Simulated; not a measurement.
## ZrOs: enthalpy against pressure

ZrOs, Pm-3m, a = 3.282 Å. The structure is a COD entry; whether it is the stable form wasn't checked. The program: PBE, PAW, 420 eV, Γ-centred 14×14×14 mesh on 2 atoms, Gaussian smearing 0.10 eV; no spin polarisation. Cell and atoms are relaxed at each pressure, and no other structure is tried, so the rows at high pressure may lie past a change of phase. y is the enthalpy over the state at zero pressure; there V0 = 17.680 Å³/atom. The pressures are the targets, met within 0.01 GPa.

```tsv
P (GPa)	y (eV/atom)
-3.0	-0.3334
0.0	0.0000
3.0	0.3287
8.0	?
15.0	1.6025
30.0	3.1176
60.0	5.9523
```

Problem. Fit y = c1 P + c2 P² + c3 P³ to the other rows, say what c1 and c2 mean, and predict the missing value.

Solution. Least squares on the rows shown. y = 0.11021 P − 0.00023636 P² + 8.8230×10⁻⁷ P³. Since dH/dP = V, c1 is V0: 0.11021 eV/GPa × 160.2 = 17.656 Å³ against 17.680; c2 = −V0/(2B0) gives B0 = 233 GPa, where a Birch–Murnaghan fit to the volumes of the same runs (not shown) gives 210 GPa: a cubic over this range folds the higher terms into c2. At P = 8.0 the fit asked for gives 0.8670 eV/atom. The run gave 0.8670 eV/atom, the same to the digits shown.

Spin–orbit coupling is left out, which can shift energies with elements as heavy as these.

Time and hardware: 7 of the runs behind this (inputs of 2 atoms) took 4.1 to 21 s of wall time each (median 9.8 s), on one thread of Arm Neoverse V1 (where recorded). Of these: PBE cell relaxation, 21 s. Some hosts were shared with other jobs. The program was a development build.
